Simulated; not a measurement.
The system is SrGaSnH.

```xyz
4
Lattice="4.4829 0.0000 0.0000 -2.2414 3.8823 0.0000 0.0000 0.0000 5.1912" Properties=species:S:1:pos:R:3 pbc="T T T"
Sn    0.0000    2.5882    2.3469
Sr    0.0000    0.0000    0.0000
Ga    2.2415    1.2941    3.1178
H     2.2415    1.2941    4.8621
```

* Program: an electronic-structure code
* Task: relaxation of cell and atoms
* Functional: PBE
* Dispersion: D3(BJ)-ATM
* Potentials or basis: built-in PAW
* Cutoff: 420 eV (not typed: the program's choice for these potentials)
* k mesh: 7 × 7 × 5
* Occupations: fermi-dirac, width 0.05 eV
* Spin: no spin polarisation

At the start: volume 22.59 Å³/atom.

Question: How do energy, volume and symmetry change on relaxing?

Answer: It ends after 6 steps and the volume is 21.58 Å³/atom (-4.5 %); space group P3m1 (No. 156, to 0.05 Å).

Step by step:
```csv
step,energy change (eV),largest force (eV/Å),volume (Å³)
1,0.0000,0.0154,90.35
2,-0.0165,0.1893,86.54
3,-0.0229,0.0419,86.30
4,-0.0231,0.0188,86.35
5,-0.0231,0.0059,86.32
6,-0.0221,0.0055,86.32
```

Final structure:
```
Sn Sr Ga H
1.0
     4.44865    0.00000    0.00000
    -2.22432    3.85264    0.00000
     0.00000    0.00000    5.03674
Sn Sr Ga H
1 1 1 1
Cartesian
  0.0000 2.5684 2.2571
  0.0000 0.0000 -0.0067
  2.2243 1.2842 3.0169
  2.2243 1.2842 4.7523
```

Caveat: the plane-wave basis is chosen anew once the cell has moved, so the energies of steps on either side of that aren't comparable.

Cost: the run behind this (4 atoms in its input) took 29 s on 2 threads of Arm Neoverse V2, with a peak memory of 0.39 GiB. Command: `dft run input.yaml --threads 2 --pin off --max-ram 5632MiB --backend cpu --events-out ev --progress --plain --runs-dir out`. The host was shared, so the time is rough. The program was a development build.
